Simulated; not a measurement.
MoP4: generalised stacking fault

All numbers below come from an electronic-structure code, DFT PBEsol, scalar-relativistic, plane waves, PAW. Settings: plane waves to 420 eV, k-mesh 8×7×4 (Γ-centred), Gaussian smearing 0.15 eV. No spin polarisation. Energies are free energies at this smearing, counted from the undisturbed cell; pressure is positive in compression.

Reference structure (relaxed at this level; it needn't be the usual structure):

```xyz
20
Lattice="-5.2938 0.0000 -0.0097 2.0342 0.0000 -5.4080 0.0000 -11.1144 0.0000" Properties=species:S:1:pos:R:3 pbc="T T T"
Mo    1.5256   -8.7153   -4.0560
Mo   -1.1212   -3.1581   -4.0608
Mo    0.5085  -10.0036   -1.3520
Mo   -2.1383   -4.4464   -1.3568
P    -0.5253   -2.7395   -1.7219
P    -3.1722   -8.2967   -1.7267
P    -3.7514   -2.7395   -0.9918
P    -1.1045   -8.2967   -0.9869
P    -2.7343   -4.8650   -3.6958
P    -0.0874  -10.4222   -3.6910
P     0.4918   -4.8650   -4.4259
P    -2.1551  -10.4222   -4.4307
P     0.4676   -1.3547   -4.3823
P    -2.1793   -6.9119   -4.3872
P    -2.7101   -1.3547   -3.7393
P    -0.0632   -6.9119   -3.7345
P    -3.7272   -6.2498   -1.0353
P    -1.0803   -0.6926   -1.0305
P    -0.5495   -6.2498   -1.6783
P    -3.1964   -0.6926   -1.6832
```

The cut lies on the cell's a–b face, a (0 -1 0) plane (indices in the standard cell, whose axes needn't be the Cartesian ones shown) of area 28.65 Å², between layers 1.38 Å apart. Vector c is tilted by f times 1·a + 1·b (length 6.323 Å) with the atoms' Cartesian places fixed: one unrelaxed fault a cell. The cell is metallic on the mesh throughout.

Task: Over the sampled range (0.0000 to 0.4000), is the undisturbed cell the lowest point?

Result: Yes, every other sampled point lies higher.

The scan:

```
     f  γ (mJ/m²)
0.0000          0
0.1000        826
0.2000       2362
0.4000       4811
```

Cost: 4 runs of about 9 core-minutes in all, on Intel Xeon 6975P-C (Granite Rapids) (shared hosts).